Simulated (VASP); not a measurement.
# HfSiO4 (I4_1/amd) in VASP: further runs

Aim: see how the results for HfSiO4 move with the level of theory and the settings. Levels: PBE, r2SCAN. Tasks: electric field gradients.

Everything below comes from runs of VASP 6.6.1. Logs are shortened: lines on timing, memory, paths and dates and some standing lists are left out, and cuts for length are marked.

## 1. Starting point

It takes space group I4_1/amd (No. 141, tetragonal). The conventional cell has a = 6.572 Å, b = 6.572 Å, c = 5.963 Å, α = 90.00°, β = 90.00°, γ = 90.00°. Hf (site symmetry -4m2) is surrounded by 8 O at 2.11 to 2.26 Å. Around Si (site symmetry -4m2) lie 4 O at 1.62 Å. O (site symmetry m) has 1 Si at 1.62 Å as nearest neighbours.

## 2. Electric field gradients, PBE

INCAR reads:

```
SYSTEM = HfSiO4
PREC = Accurate ; ENCUT = 520
EDIFF = 1E-8 ; ISMEAR = -1
SIGMA = 0.02 ; LREAL = .False.
LASPH = .True. ; NELM = 80
ALGO = Normal ; ISIF = 2
LWAVE = .False. ; LCHARG = .False.
GGA = PE ; LEFG = .True.
NBANDS = 50
```

KPOINTS reads:

```
regular mesh
0
Gamma
  5 5 5
  0 0 0
```

POSCAR reads:

```
HfSiO4
1.0
   -3.2862500000      3.2862500000      2.9816000000
    3.2862500000     -3.2862500000      2.9816000000
    3.2862500000      3.2862500000     -2.9816000000
Hf Si O
2 2 8
Direct
    0.7500000000      0.2500000000      0.5000000000
    0.0000000000      0.0000000000      0.0000000000
    0.2500000000      0.7500000000      0.5000000000
    0.5000000000      0.5000000000      0.0000000000
    0.1353000000      0.3198000000      0.8155000000
    0.0698000000      0.7543000000      0.6845000000
    0.5043000000      0.3198000000      0.1845000000
    0.0698000000      0.3853000000      0.3155000000
    0.6147000000      0.9302000000      0.6845000000
    0.6802000000      0.8647000000      0.1845000000
    0.2457000000      0.9302000000      0.3155000000
    0.6802000000      0.4957000000      0.8155000000
```

Potentials or basis: VASP PAW PBE potentials, release 64 (Hf_pv, Si, O).

Started as:

```
$ cat potpaw_PBE.64/Hf_pv/POTCAR potpaw_PBE.64/Si/POTCAR potpaw_PBE.64/O/POTCAR > POTCAR
$ mpirun -np 1 vasp_std > vasp.out
```

OUTCAR:

```text
SYSTEM = HfSiO4
   PREC = Accurate
   ENCUT = 520
   EDIFF = 1E-8
   ISMEAR = -1
   LREAL = .False.
   LASPH = .True.
   NELM = 80
   ISIF = 2
   GGA = PE

 ion  position               nearest neighbor table
   1  0.750  0.250  0.500-   5 2.11   7 2.11  10 2.11  12 2.11   9 2.26   6 2.26   8 2.26  11 2.26
                             3 2.98   3 2.98   2 3.61   2 3.61   2 3.61   2 3.61
   2  0.000  0.000  0.000-   6 2.11   8 2.11   9 2.11  11 2.11   7 2.26  10 2.26   5 2.26  12 2.26
                             4 2.98   4 2.98   1 3.61   1 3.61   1 3.61   1 3.61
   3  0.250  0.750  0.500-   6 1.62   8 1.62   9 1.62  11 1.62   1 2.98   1 2.98
   4  0.500  0.500  0.000-   5 1.62   7 1.62  10 1.62  12 1.62   2 2.98   2 2.98
   5  0.135  0.320  0.816-   4 1.62   1 2.11   2 2.26
   6  0.070  0.754  0.684-   3 1.62   2 2.11   1 2.26
   7  0.504  0.320  0.184-   4 1.62   1 2.11   2 2.26
   8  0.070  0.385  0.316-   3 1.62   2 2.11   1 2.26
   9  0.615  0.930  0.684-   3 1.62   2 2.11   1 2.26
  10  0.680  0.865  0.184-   4 1.62   1 2.11   2 2.26
  11  0.246  0.930  0.316-   3 1.62   2 2.11   1 2.26
  12  0.680  0.496  0.816-   4 1.62   1 2.11   2 2.26

  LATTYP: Found a body centered tetragonal cell.
 ALAT       =     6.5725000000
 C/A-ratio  =     0.9072955496

  Lattice vectors:

 A1 = (  -3.2862500000,   3.2862500000,   2.9816000000)
 A2 = (   3.2862500000,  -3.2862500000,   2.9816000000)
 A3 = (   3.2862500000,   3.2862500000,  -2.9816000000)

Analysis of symmetry for initial positions (statically):
=====================================================================
 Subroutine PRICEL returns:
 Original cell was already a primitive cell.

 Routine SETGRP: Setting up the symmetry group for a
 body centered tetragonal supercell.

 Subroutine GETGRP returns: Found 16 space group operations
 (whereof  8 operations were pure point group operations)
 out of a pool of 16 trial point group operations.

The static configuration has the point symmetry D_2d.
 The point group associated with its full space group is D_4h.

Analysis of symmetry for dynamics (positions and initial velocities):
=====================================================================
 Subroutine PRICEL returns:
 Original cell was already a primitive cell.

 Routine SETGRP: Setting up the symmetry group for a
 body centered tetragonal supercell.

 Subroutine GETGRP returns: Found 16 space group operations
 (whereof  8 operations were pure point group operations)
 out of a pool of 16 trial point group operations.

The dynamic configuration has the point symmetry D_2d.
 The point group associated with its full space group is D_4h.

 Subroutine INISYM returns: Found 16 space group operations
 (whereof  8 operations are pure point group operations),
 and found     1 'primitive' translations

----------------------------------------------------------------------------------------

                                     Primitive cell

  volume of cell :     128.7984

  direct lattice vectors                    reciprocal lattice vectors
    -3.286250000  3.286250000  2.981600000     0.000000000  0.152149106  0.167695197
     3.286250000 -3.286250000  2.981600000     0.152149106  0.000000000  0.167695197
     3.286250000  3.286250000 -2.981600000     0.152149106  0.152149106  0.000000000

  length of vectors
     5.521667926  5.521667926  5.521667926     0.226431070  0.226431070  0.215171329

  position of ions in fractional coordinates (direct lattice)
     0.750000000  0.250000000  0.500000000
     0.000000000  0.000000000  0.000000000
     0.250000000  0.750000000  0.500000000
     0.500000000  0.500000000  0.000000000
     0.135300000  0.319800000  0.815500000
     0.069800000  0.754300000  0.684500000
     0.504300000  0.319800000  0.184500000
     0.069800000  0.385300000  0.315500000
     0.614700000  0.930200000  0.684500000
     0.680200000  0.864700000  0.184500000
     0.245700000  0.930200000  0.315500000
     0.680200000  0.495700000  0.815500000

  ion indices of the primitive-cell ions
   primitive index   ion index
[... 102 lines left out ...]
   GGA     = PE    functional components
   LHFCALC =     F    Hartree Fock is set to
   AEXX    =    0.0000 exact exchange contribution
   IVDW    =     0    specifies the selected vdW correction
   LEPSILON=     F    determine dielectric tensor
   LRPA    =     F    only Hartree local field effects (RPA)
 non-spin polarized calculation
  energy-cutoff  :      520.00
  volume of cell :      128.80
 maximum number of plane-waves:      3483
 NGX is ok and might be reduce to    42
   NGX = 21   NGY = 21   NGZ = 21

 number of electron      76.0000001 magnetization

 Free energy of the ion-electron system (eV)
  ---------------------------------------------------
  ext. energy  EPLUGINS =         0.00000000
  ---------------------------------------------------
  free energy    TOTEN  =      -108.59772257 eV

  energy without entropy =     -108.59772257  energy(sigma->0) =     -108.59772257

 E-fermi :   3.7943     XC(G=0): -11.0931

 val. band max:        3.3102065039   @ k =   0.0000   0.0000   0.0000
 cond. band min:       8.7127429780   @ k =   0.2000   0.2000   0.2000
 fundamental gap:      5.4025364740
 Fermi energy:         3.7943323598

 k-point     1 :       0.0000    0.0000    0.0000
  band No.  band energies     occupation
      1     -26.0213      2.00000
      2     -26.0213      2.00000
      3     -25.9505      2.00000
      4     -25.9385      2.00000
      5     -25.8432      2.00000
      6     -25.8432      2.00000
[... 943 lines left out ...]
     49      12.9828      0.00000
     50      13.0190      0.00000

------------------------ aborting loop because EDIFF is reached ----------------------------------------

  FORCE on cell =-STRESS in cart. coord.  units (eV):
  Direction    XX          YY          ZZ          XY          YZ          ZX
  --------------------------------------------------------------------------------------
  -------------------------------------------------------------------------------------
  Total        4.3560859      4.3560859      5.2852213      0.0000000      0.0000000      0.0000000
  in kB       54.1871672     54.1871672     65.7450699      0.0000000      0.0000000      0.0000000
  external PRESSURE =      58.0398014 kB  Pullay stress =       0.0000000 kB

 VOLUME and BASIS-vectors are now :
 -----------------------------------------------------------------------------
  energy-cutoff  :      520.00
  volume of cell :      128.80
      direct lattice vectors                 reciprocal lattice vectors
    -3.286250000  3.286250000  2.981600000     0.000000000  0.152149106  0.167695197
     3.286250000 -3.286250000  2.981600000     0.152149106  0.000000000  0.167695197
     3.286250000  3.286250000 -2.981600000     0.152149106  0.152149106  0.000000000

 POSITION                                       TOTAL-FORCE (eV/Angst)
 -----------------------------------------------------------------------------------
     -0.00000      3.28625      1.49080         0.000000     -0.000000      0.000000
      0.00000      0.00000      0.00000         0.000000     -0.000000      0.000000
      3.28625     -0.00000      1.49080         0.000000     -0.000000      0.000000
      0.00000      0.00000      2.98160         0.000000     -0.000000      0.000000
      3.28625      2.07362     -1.07457         0.000000     -0.409844     -0.335886
      4.49888      0.00000      0.41623         0.409844     -0.000000     -0.335886
      0.00000      1.21263      1.90703         0.000000      0.409844     -0.335886
      2.07362      0.00000      0.41623        -0.409844     -0.000000     -0.335886
      3.28625      1.21263      2.56537         0.000000      0.409844      0.335886
      1.21263     -0.00000      4.05617         0.409844     -0.000000      0.335886
      3.28625     -1.21263      2.56537         0.000000     -0.409844      0.335886
      2.07362      3.28625      1.07457        -0.409844     -0.000000      0.335886
 -----------------------------------------------------------------------------------
    total drift:                               -0.000000     -0.000000      0.000000

  FREE ENERGIE OF THE ION-ELECTRON SYSTEM (eV)
  ---------------------------------------------------
  free  energy   TOTEN  =      -108.5977225690 eV

  energy  without entropy=     -108.5977225690  energy(sigma->0) =     -108.59772257

 Electric field gradients (V/A^2)
---------------------------------------------------------------------
 ion       V_xx      V_yy      V_zz      V_xy      V_xz      V_yz
---------------------------------------------------------------------
   1     -56.902   -56.902   113.804     0.000     0.000     0.000
   2     -56.902   -56.902   113.804     0.000     0.000     0.000
   3      11.625    11.625   -23.250    -0.000    -0.000    -0.000
   4      11.625    11.625   -23.250    -0.000    -0.000    -0.000
   5     -42.055    21.322    20.733    -0.001    -0.001    23.395
   6      21.322   -42.055    20.733    -0.001   -23.398    -0.001
   7     -42.055    21.322    20.733    -0.001    -0.001   -23.398
   8      21.322   -42.055    20.733    -0.001    23.395    -0.001
   9     -42.055    21.322    20.733    -0.001    -0.001    23.395
  10      21.322   -42.055    20.733    -0.001    23.395    -0.001
  11     -42.055    21.322    20.733    -0.001    -0.001   -23.398
  12      21.322   -42.055    20.733    -0.001   -23.398    -0.001
---------------------------------------------------------------------

 Electric field gradients after diagonalization (V/A^2)
 (convention: |V_zz| > |V_xx| > |V_yy|)
----------------------------------------------------------------------
 ion       V_xx      V_yy      V_zz     asymmetry (V_yy - V_xx)/ V_zz
----------------------------------------------------------------------
   1     -56.902   -56.902   113.804       0.000
   2     -56.902   -56.902   113.804       0.000
   3      11.625    11.625   -23.250       0.000
   4      11.625    11.625   -23.250       0.000
   5     -42.055    -2.370    44.424       0.893
   6     -42.055    -2.372    44.427       0.893
   7     -42.055    -2.372    44.427       0.893
   8     -42.055    -2.370    44.424       0.893
   9     -42.055    -2.370    44.424       0.893
  10     -42.055    -2.370    44.424       0.893
  11     -42.055    -2.372    44.427       0.893
  12     -42.055    -2.372    44.427       0.893
----------------------------------------------------------------------

           NMR quadrupolar parameters

 Cq : quadrupolar parameter    Cq=e*Q*V_zz/h
 eta: asymmetry parameters     (V_yy - V_xx)/ V_zz
 Q  : nuclear electric quadrupole moment in mb (millibarn)
----------------------------------------------------------------------
 ion       Cq(MHz)       eta       Q (mb)
----------------------------------------------------------------------
   1       0.275       0.000       1.000
   2       0.275       0.000       1.000
   3      -0.056       0.000       1.000
   4      -0.056       0.000       1.000
   5       0.107       0.893       1.000
   6       0.107       0.893       1.000
   7       0.107       0.893       1.000
   8       0.107       0.893       1.000
   9       0.107       0.893       1.000
  10       0.107       0.893       1.000
  11       0.107       0.893       1.000
  12       0.107       0.893       1.000
----------------------------------------------------------------------
```

Wall time 4.2 min (1 thread of AMD EPYC 7R43 (Zen 3), shared host); peak memory 0.27 GiB.

Results:

```
Free energy            : -108.5977 eV
Pressure               : 5.8 GPa
Largest force          : 0.530 eV/Å
Band gap on the k mesh : 5.40 eV, indirect (least direct gap 5.78 eV)
```

Forces on the atoms (eV/Å):
```
Hf   0.000  0.000  0.000
Hf   0.000  0.000  0.000
Si   0.000  0.000  0.000
Si   0.000  0.000  0.000
O    0.000 -0.410 -0.336
O    0.410  0.000 -0.336
O    0.000  0.410 -0.336
O   -0.410  0.000 -0.336
O    0.000  0.410  0.336
O    0.410  0.000  0.336
O    0.000 -0.410  0.336
O   -0.410  0.000  0.336
```

Levels at points of the mesh, in eV from the valence-band top:
```
           k point  band 36  band 37  band 38  band 39  band 40  band 41
(0.00, 0.00, 0.00)    -0.59    -0.56     0.00     5.79     6.06     6.24
```

Electric field gradients, principal values (V/Å²):
```csv
atom,Vxx,Vyy,Vzz
1 Hf,-56.902,-56.902,113.804
2 Hf,-56.902,-56.902,113.804
3 Si,11.625,11.625,-23.250
4 Si,11.625,11.625,-23.250
5 O,-2.370,-42.055,44.424
6 O,-2.372,-42.055,44.427
7 O,-2.372,-42.055,44.427
8 O,-2.370,-42.055,44.424
9 O,-2.370,-42.055,44.424
10 O,-2.370,-42.055,44.424
11 O,-2.372,-42.055,44.427
12 O,-2.372,-42.055,44.427
```

Caveat: spin-orbit coupling is left out, which moves the levels of the heavy elements; an odd mesh through Γ misses points on the zone boundary, where band edges often lie.

(Part 1 of 2 ends here.)
